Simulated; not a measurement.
## LuAs: band structure with RPBE

The system is LuAs.

```
Lu As
1.0
     0.00000    2.83819    2.83819
     2.83819    0.00000    2.83819
     2.83819    2.83819    0.00000
Lu As
1 1
Direct
  0.50000 0.50000 0.50000
  0.00000 0.00000 0.00000
```

The cell is a database's computed one.

```yaml
Program: an electronic-structure code
Task: band structure
Functional: RPBE
Potentials_or_basis: built-in PAW
Cutoff: "420 eV (not typed: the program's choice for these potentials)"
k_mesh: 8 × 8 × 8
Occupations: fermi-dirac, width 0.05 eV
Spin: no spin polarisation
Path: "[[\"G\", \"X\", \"W\", \"K\", \"G\", \"L\", \"U\", \"W\", \"L\", \"K\"], [\"U\", \"X\"]]"
Points_for_each_segment_of_the_path: 14
```

- Pressure: 3.3 GPa
- Band gap on the k mesh: none (metal or under the smearing width)

Levels at the corners of the path, in eV from the Fermi level:
| point | band 18 | band 19 | band 20 | band 21 | band 22 | band 23 |
| --- | --- | --- | --- | --- | --- | --- |
| Γ | 0.70 | 0.70 | 0.70 | 1.66 | 1.66 | 1.66 |
| X | -3.23 | -0.80 | -0.80 | -0.39 | 3.04 | 3.71 |
| W | -2.71 | -2.71 | -2.62 | 3.17 | 3.17 | 3.49 |
| K | -3.10 | -3.00 | -1.47 | 1.41 | 4.43 | 4.63 |
| Γ | 0.70 | 0.70 | 0.70 | 1.66 | 1.66 | 1.66 |
| L | -4.72 | -2.02 | -2.02 | 3.84 | 4.35 | 4.35 |
| U | -3.10 | -3.00 | -1.47 | 1.41 | 4.43 | 4.63 |
| W | -2.71 | -2.71 | -2.62 | 3.17 | 3.17 | 3.49 |
| L | -4.72 | -2.02 | -2.02 | 3.84 | 4.35 | 4.35 |
| K | -3.10 | -3.00 | -1.47 | 1.41 | 4.43 | 4.63 |
| U | -3.10 | -3.00 | -1.47 | 1.41 | 4.43 | 4.63 |
| X | -3.23 | -0.80 | -0.80 | -0.39 | 3.04 | 3.71 |

It took 3 s on 2 threads of Arm Neoverse V1, with other jobs on the host, peak memory 0.36 GiB.

Caveat: spin-orbit coupling is left out, which moves the levels of the heavy elements; the PAW data sets come from PBE, with cores solved anew for the run's functional, which leaves a small shift of forces and pressure.
